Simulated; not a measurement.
## ZrGeS: strain energy, fitted

ZrGeS, P4/nmm, a = 3.600 Å, c = 7.996 Å. The structure is a COD entry; whether it is the stable form wasn't checked. The program: PBEsol, PAW, 420 eV, Γ-centred 10×10×6 mesh on 6 atoms, Gaussian smearing 0.10 eV; no spin polarisation. Series: strain along c alone, the other axes held, atoms relaxed; x is the strain in per cent. y is the free energy over the unstrained cell, V0 = 17.272 Å³/atom.

```
x (%) y (meV/atom)
 -3.0             ?
 -2.0          5.70
 -1.0          1.40
  0.0          0.00
  1.0          1.25
  2.0          4.89
  3.0         10.64
```

Fit y = c2 x² + c3 x³ to the other rows, turn c2 into a modulus, and predict the missing energy.

Least squares on the rows shown. y = 1.327 x² − 0.04863 x³. In eV per unit strain² c2 is 13.27; this is C33 with relaxed ions (E = ½ C33 V0 ε²): 2 × 13.27 × 160.2 / (17.272) = 246 GPa. At x = -3.0 the fit asked for gives 13.26 meV/atom. The run gave 13.14 meV/atom, so the fit is 0.12 meV/atom too high, a small miss on the scale of the series.

Wall-clock times with 6 atoms in the input, where recorded: PBEsol single point, 21 s on one thread of Arm Neoverse V2; PBEsol relaxation (6 runs), 54 to 79 s each on one thread of Intel Xeon Platinum 8259CL (Skylake/Cascade Lake). This isn't a like-for-like benchmark. The hosts were shared with other jobs. The program was a development build.
